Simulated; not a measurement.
Crystal: CoNiO2.

```xyz
4
Lattice="3.0143 0.0000 0.0000 0.0000 3.0143 0.0000 0.0000 0.0000 4.2223" Properties=species:S:1:pos:R:3 pbc="T T T"
Ni    0.0000    0.0000    0.0000
Co    1.5072    1.5072    2.1111
O     0.0000    0.0000    2.1111
O     1.5072    1.5072    0.0000
```

The cell comes from a database or a generator and needn't be the stable form of this composition.

Base run:

* Program: an electronic-structure code
* Functional: r2SCAN
* Potentials or basis: all-electron LAPW, scalar-relativistic
* Cutoff: 340 eV
* Density cutoff: 1362 eV
* Basis error allowed: 0.002 eV/atom
* k mesh: 9 × 9 × 6
* Occupations: fermi-dirac, width 0.05 eV
* Spin: collinear spin, ferromagnetic start
* Starting moments: [1.0, 2.0, 0.0, 0.0] μB

Its results: band gap on the k mesh 0.53 eV, indirect (least direct gap 0.96 eV); pressure -3.9 GPa; net moment 5.00 μB per cell; site moments Ni +1.72; Co +2.70; O +0.27 μB.

Problem. The run is repeated on the same cell with these changes: functional from r2SCAN to PBEsol. What comes out?

Solution. Band gap on the k mesh none (metal or under the smearing width); pressure -11.8 GPa; net moment 4.56 μB per cell; site moments Ni +1.39; Co +2.53; O +0.31, +0.29 μB.

r2SCAN gives the wider gap, since meta-GGAs in the generalised Kohn-Sham scheme recover part of the derivative discontinuity.

Caveats: semilocal functionals often make such compounds metallic where correlation or magnetic order opens a gap, which also shifts bond lengths (some runs).

A k mesh can miss the band edges.

Not every run made on this cell is shown here.

Time and hardware: of two timed runs behind this (inputs of 4 atoms), the shorter took 27 s of wall time and the longer 8.8 min, on 4 threads of Arm Neoverse V2 or Intel Xeon Platinum 8259CL (Skylake/Cascade Lake). Of these: r2SCAN band structure, 8.8 min. Launch command: `dft run input.yaml --threads 4 --pin off --max-ram 12288MiB --backend cpu --events-out ev --progress --plain --runs-dir out`. The hosts were shared, and the program was a development build.
